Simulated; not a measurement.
**Th under compression and expansion**

```cif
data_structure
_symmetry_space_group_name_H-M 'Fm-3m'
_symmetry_Int_Tables_number 225
_cell_length_a 5.0843
_cell_length_b 5.0843
_cell_length_c 5.0843
_cell_angle_alpha 90.000
_cell_angle_beta 90.000
_cell_angle_gamma 90.000
_cell_volume 131.43
loop_
_atom_site_label
_atom_site_type_symbol
_atom_site_symmetry_multiplicity
_atom_site_Wyckoff_symbol
_atom_site_fract_x
_atom_site_fract_y
_atom_site_fract_z
_atom_site_occupancy
Th1 Th 4 a 0.00000 0.00000 0.00000 1
```

The runs use the primitive cell with vectors (0.000, 2.542, 2.542), (2.542, 0.000, 2.542), (2.542, 2.542, 0.000) Å, to which the k mesh refers.

The cell is COD entry 9008485, as deposited and not checked against the literature; nothing was relaxed.

No spin–orbit coupling, which matters for the heavy atoms here.

Methods: DFT, PBE, all-electron LAPW, scalar-relativistic; DFT, PBE, PAW with the program's default frozen-core files, scalar-relativistic.

For LAPW: a Γ-centred 14×14×14 k mesh, Fermi–Dirac smearing of 0.05 eV, basis error target 1 meV/atom, no spin polarisation. PAW takes a cutoff of 420 eV at this cell. The runs share mesh, smearing and spin set-up. Plane-wave (PAW) pressures include the program's estimate of the Pulay term.

The cell above is scaled evenly, with fractional coordinates and shape held.

| V/V(cell) | V (Å³/atom) | P, LAPW (GPa) | P, PAW (GPa) | free energy over the lowest listed, PAW (meV/atom) |
| --- | --- | --- | --- | --- |
| 0.9405 | 30.902 | ? | ? | ? |
| 0.9700 | 31.872 | 0.44 | 0.38 | 0.0 |
| 1.0000 | 32.857 | -1.28 | -1.34 | 3.1 |
| 1.0300 | 33.843 | -2.73 | -2.79 | 15.9 |
| 1.0600 | 34.829 | -4.03 | -4.09 | 37.2 |

**Question.** Fill in the row V/V(cell) = 0.9405.

**Answer.** P, LAPW (GPa) = 2.47, P, PAW (GPa) = 2.40, free energy over the lowest listed, PAW (meV/atom) = 8.2.

**Question.** What do Birch–Murnaghan fits to the pressures give?

**Answer.** LAPW: V0 = 32.12 Å³/atom, B0 = 59 GPa, B0′ = 4.2; PAW: V0 = 32.08 Å³/atom, B0 = 59 GPa, B0′ = 4.2.

PAW's V0 lies -0.11 % from the all-electron value and its B0 0.3 %. Symmetry fixes shape and coordinates here, so this is the relaxed modulus.

Timing: 10 timed runs behind this needed 3.7 to 11 s of wall time each (median 7.5 s), on one thread (processor not recorded). The program was a development build.
